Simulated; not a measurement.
**CrCuO2: which magnetic order is lowest?**

```yaml
crystal:
  lattice:
    - [2.97400, 0.00000, 0.00000]
    - [-1.48700, 2.57556, 0.00000]
    - [0.00000, 0.00000, 11.40000]
  atoms:
    - { symbol: Cr, position: [0.00000, 0.00000, 0.00000] }
    - { symbol: Cr, position: [0.00000, 0.00000, 0.50000] }
    - { symbol: Cu, position: [0.33333, 0.66667, 0.25000] }
    - { symbol: Cu, position: [0.66667, 0.33333, 0.75000] }
    - { symbol: O, position: [0.33333, 0.66667, 0.08810] }
    - { symbol: O, position: [0.66667, 0.33333, 0.58810] }
    - { symbol: O, position: [0.33333, 0.66667, 0.41190] }
    - { symbol: O, position: [0.66667, 0.33333, 0.91190] }
```

Computed with plane-wave PAW DFT: PBE with U_eff = 3.5 eV on Cr d (all-electron-ortho-atomic projectors), 420 eV cutoff, 11×11×3 Γ-centred mesh, fermi-dirac occupations of width 0.050 eV. The atoms are fixed and numbered as listed; spin is collinear, without spin-orbit coupling.

Different starts of the self-consistent cycle ended in different solutions. Their moments in μB:

| state | Cr1 | Cr2 | other atoms together | size of the net moment a cell |
| --- | --- | --- | --- | --- |
| A | 2.48 | -2.48 | 0.00 | 0.00 |
| B | 0.00 | 0.00 | 0.00 | 0.00 |
| C | 2.48 | 2.48 | -0.14 | 6.00 |

Site moments are taken in small spheres that don't touch (radius about 0.4 of the atom's shortest bond), so those of the magnetic atoms read low, and they needn't add up to the net moment. State B was run without spin polarisation.

Question: What is the order in energy at zero smearing?

Answer: State A (antiparallel, compensated) comes first by a margin too small to trust; C (parallel moments) is level with it, B (without moments) lies 763 meV above it, all counted an atom of the cell. The two lowest differ by only 0.5 meV for each atom with a column above, which mesh or functional could overturn.

Question: How much does the cell gain by forming moments?

Answer: 763 meV an atom of the cell, or 3053 meV for each Cr atom, against state B, which has none. A run without spin would miss this and give wrong energies and forces. That state isn't the paramagnet, which keeps its moments, so this is no ordering energy, and a U raises it further by its penalty on part-filled orbitals.

The cell is that of a Crystallography Open Database entry, unchanged.

Caveats: only orders that fit this cell and collinear spins were tried, so the true order may need a larger cell or canted moments; atoms and cell are not relaxed, and each state would relax in its own way; the U is a value in common use, not computed for this crystal; the k mesh is coarse, so differences of a few meV are uncertain where a state is a metal; at this level the entry's cell stands at +7 GPa (positive in compression); one start a pattern, so a lower state of the same pattern may exist; the nearest magnetic pairs stand parallel in every state found, so their coupling isn't measured; the nearest magnetic atoms form triangles, which frustrates antiparallel coupling, so the true order may be non-collinear or need another cell.
